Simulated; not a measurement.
# All-electron card of EuN

```
CELL_PARAMETERS angstrom
0.00000 2.50700 2.50700
2.50700 0.00000 2.50700
2.50700 2.50700 0.00000
ATOMIC_POSITIONS crystal
Eu 0.00000 0.00000 0.00000
N 0.50000 0.50000 0.50000
```

Atoms are numbered in the order listed.

Conventional cell: a = 5.014 Å, b = 5.014 Å, c = 5.014 Å, α = 90.00°, β = 90.00°, γ = 90.00°. Around Eu (atom 1) lie 6 N at 2.51 Å. Around N (atom 2) lie 6 Eu at 2.51 Å.

The cell is COD entry 9008631, as deposited and not checked against the literature; nothing was relaxed.

Semilocal functionals without a Hubbard term describe localised f shells poorly; where the shell is localised, the real material differs.

Other magnetic orders may lie lower; this is the state that the run reached.

Spin–orbit coupling is left out, though it moves levels of the heavy atoms by tenths of an eV or more.

Methods: DFT, PBE, all-electron LAPW, scalar-relativistic; DFT, PBE, PAW with the program's default frozen-core files, scalar-relativistic.

For LAPW: a Γ-centred 11×11×11 k mesh, Fermi–Dirac smearing of 0.03 eV, basis error target 0.5 meV/atom, spin-polarised from start moments Eu1 7 μB. PAW takes a cutoff of 420 eV at this cell. The runs share mesh, smearing and spin set-up. Values come from LAPW unless marked.

* Pressure at this cell: 2.21 GPa
* Band gap: none: bands cross the Fermi level, a metal
* Moment of the cell: 6.00 μB
* Moments in the spheres: Eu1 6.30, N2 -0.38 μB
* Density of states at the Fermi level (0.2 eV bin): 2.96 states/eV per cell
* Löwdin charges (with 0.04 e of the cell spilling out of the atomic basis, so their sizes and signs hang on that basis): Eu1 0.52, N2 -0.48 e
* Bader charges (from the PAW run): Eu1 +1.61, N2 -1.61 e
* Volume per atom: 15.76 Å³

Cost: of two timed runs behind this (inputs of 2 atoms), the shorter took 18 s of wall time and the longer 74 s, on one thread of Arm Neoverse V2. Launch command: `dft run input.yaml --threads 1 --pin off --max-ram 3072MiB --backend cpu --events-out ev --progress --plain --runs-dir out`. The hosts were shared with other jobs. The program was a development build.
